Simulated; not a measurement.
Molecular dynamics on a 2×2×2 supercell (16 atoms) of LuN (Fm-3m), relaxed with r2SCAN. Forces come from PBEsol: a Nosé-Hoover thermostat at fixed volume, 600 K, steps of 3 fs. Computed, non-magnetic; the trajectory is short and the cell small, so nothing here is a converged average.

```yaml
crystal:
  lattice:
    - [0.0, 4.7378149805, 4.7378149805]
    - [4.7378149805, 0.0, 4.7378149805]
    - [4.7378149805, 4.7378149805, 0.0]
  atoms:
    - { symbol: Lu, position: [0.0, 0.0, 0.0] }
    - { symbol: "N", position: [0.25, 0.25, 0.25] }
    - { symbol: Lu, position: [0.0, 0.0, 0.5] }
    - { symbol: "N", position: [0.25, 0.25, 0.75] }
    - { symbol: Lu, position: [0.0, 0.5, 0.0] }
    - { symbol: "N", position: [0.25, 0.75, 0.25] }
    - { symbol: Lu, position: [0.0, 0.5, 0.5] }
    - { symbol: "N", position: [0.25, 0.75, 0.75] }
    - { symbol: Lu, position: [0.5, 0.0, 0.0] }
    - { symbol: "N", position: [0.75, 0.25, 0.25] }
    - { symbol: Lu, position: [0.5, 0.0, 0.5] }
    - { symbol: "N", position: [0.75, 0.25, 0.75] }
    - { symbol: Lu, position: [0.5, 0.5, 0.0] }
    - { symbol: "N", position: [0.75, 0.75, 0.25] }
    - { symbol: Lu, position: [0.5, 0.5, 0.5] }
    - { symbol: "N", position: [0.75, 0.75, 0.75] }
kpoints:
  mp_grid: { grid: [2, 2, 2] }
hamiltonian:
  xc: pbesol
scf:
  occupations: { method: fermi_dirac, width: 0.052 }
md:
  ensemble: nvt_nose_hoover
  temperature: 600
  timestep: 3.0
  n_steps: 20
  initial_velocities: maxwell_boltzmann
  seed: 7446
```

Run as `dft run input.yaml --threads 4 --pin off --max-ram 3686MiB --backend cpu --events-out ev --progress --plain --runs-dir out`. It took 2.8 min on 4 threads of Arm Neoverse N1 (shared host); peak host memory 1.1 GiB.

**Question.** How do temperature and energy develop?

**Answer.** The temperature starts at 600 K, is lowest at step 8 (244 K, 24 fs) and ends at 282 K. The thermostat hasn't had time to restore it. The atoms start on their lattice sites with kinetic energy alone, so much of it first passes into potential energy. By the last step the atoms have moved 0.11 Å in the root mean square, the drift of the whole cell taken out, 0.17 Å at most.
```tsv
step	t (fs)	T (K)	free energy F from step 0 (meV/atom)	kinetic energy (meV/atom)	largest force (eV/Å)
0	0	600	0.0	72.7	0.00
1	3	590	1.1	71.5	0.29
2	6	557	5.1	67.5	0.65
3	9	502	11.9	60.8	1.01
4	12	432	20.4	52.4	1.34
5	15	360	29.2	43.7	1.60
6	18	299	36.8	36.2	1.76
7	21	259	41.8	31.4	1.99
8	24	244	43.6	29.6	2.07
9	27	253	42.7	30.6	2.03
10	30	275	40.1	33.3	1.88
11	33	300	37.2	36.4	1.68
12	36	321	35.0	38.8	1.49
13	39	331	34.1	40.1	1.39
14	42	333	34.3	40.3	1.39
15	45	328	35.4	39.7	1.39
16	48	318	37.0	38.6	1.36
17	51	306	38.9	37.1	1.31
18	54	294	40.9	35.7	1.23
19	57	286	42.4	34.7	1.22
20	60	282	43.4	34.2	1.29
```

Positions (Å) and forces (eV/Å) at step 20:
```
Lu  -0.008   0.025   0.029    -0.082  -0.456   0.317
N    2.239   2.331   2.355     1.075   0.054   0.463
Lu   2.301   2.385  -0.170     0.559   0.184   1.149
N    4.703   4.685   2.332     0.222   0.573  -0.088
Lu   2.372   0.083   2.321    -0.527  -0.907   0.106
N    4.718   2.397   4.688     0.002  -0.047   0.083
Lu   4.695   2.346   2.328     0.597   0.627   0.148
N    7.091   4.667   4.776     0.153   0.575  -0.412
Lu   0.035   2.468   2.419    -0.696  -0.960  -0.382
N    2.434   4.652   4.713    -0.469   0.500   0.288
Lu   2.427   4.624   2.446    -0.059   1.003  -0.716
N    4.681   7.215   4.705     0.436  -0.768   0.175
Lu   2.397   2.268   4.779    -0.151   0.977   0.105
N    4.715   4.830   7.085     0.042  -0.567  -0.141
Lu   4.743   4.752   4.810    -0.124  -0.363  -0.857
N    7.182   7.133   7.112    -0.976  -0.424  -0.238
```
